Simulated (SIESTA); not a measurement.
YSb:

```
Sb Y
1.0
     0.00000    3.09500    3.09500
     3.09500    0.00000    3.09500
     3.09500    3.09500    0.00000
Sb Y
1 1
Direct
  0.00000 0.00000 0.00000
  0.50000 0.50000 0.50000
```

Base run:

```yaml
Program: SIESTA 5.4.2
Functional: PBEsol
Potentials_or_basis: PseudoDojo 0.4 standard (PBEsol files)
Basis: DZP (energy shift 0.003 Ry; two zetas on semicore shells)
Grid_cutoff: 800 Ry
Energy_shift: 0.003 Ry
k_mesh: 8 × 8 × 8
Occupations: fermi-dirac, width 0.05 eV
Spin: no spin polarisation
```

Its results: band gap on the k mesh none (metal or under the smearing width); pressure -2.1 GPa.

Problem. The run is repeated on the same cell with these changes: functional from PBEsol to LDA; potentials or basis from PseudoDojo 0.4 standard (PBEsol files) to PseudoDojo 0.4 standard (LDA files). What comes out?

Solution. Band gap on the k mesh none (metal or under the smearing width); pressure -3.8 GPa.

Caveats: spin-orbit coupling is left out, which moves the levels of the heavy elements; the basis of atomic orbitals isn't converged, which shifts pressures, moduli and gaps.

Wall time of the runs with 2 atoms in the input: LDA band structure, 67 s; PBEsol band structure, 69 s. They ran on one thread of Arm Neoverse V1. Launch command of the longer: `siesta YSb.fdf > YSb.out 2>&1`. The times give a sense of scale, and aren't a controlled comparison. The hosts were shared with other jobs.
